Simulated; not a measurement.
Runs of the program on SrAs2Ru2. Symmetry: I4/mmm, No. 139, tetragonal system. Conventional cell: a = 4.175 Å, b = 4.175 Å, c = 11.401 Å, α = 90.00°, β = 90.00°, γ = 90.00°. Around Ru (site symmetry -4m2) lie 4 As at 2.42 Å. Sr (site symmetry 4/mmm) is surrounded by 8 As at 3.37 Å and 8 Ru at 3.53 Å. As (site symmetry 4mm) has 4 Ru at 2.42 Å as nearest neighbours. The cell is a database's computed one.

| level | pressure (GPa) | relaxed volume (Å³/atom) |
| --- | --- | --- |
| revPBE+D3(BJ) | 0.0 | 18.45 |
| revPBE+D4 | 0.0 | 19.13 |
| BLYP+D3(BJ) | 0.0 | (a) |
| BLYP+D4 | 0.0 | 19.92 |

Alike in all rows: task relaxation of cell and atoms; potentials or basis built-in PAW; no spin polarisation; cell relaxed; k mesh 9 × 9 × 9; cutoff (eV) 420; smearing fermi-dirac 0.05 eV.

Estimate the missing entries.

(a) 19.01.

Caveats: the plane-wave basis is chosen anew once the cell has moved, so the energies of steps on either side of that aren't comparable; the PAW data sets come from PBE, with cores solved anew for the run's functional, which leaves a small shift of forces and pressure; pairwise dispersion overbinds metals, which lowers pressure and volume (some runs).

Runs at the PBE level aren't shown here.

Wall-clock times with 5 atoms in the input: BLYP+D4 cell relaxation, 23 s; BLYP+D3(BJ) cell relaxation, 27 s; revPBE+D3(BJ) cell relaxation, 28 s; revPBE+D4 cell relaxation, 31 s. They ran on 2 threads of Intel Xeon 6975P-C (Granite Rapids). This isn't a like-for-like benchmark. The hosts were shared, so the times are rough. The program was a development build.
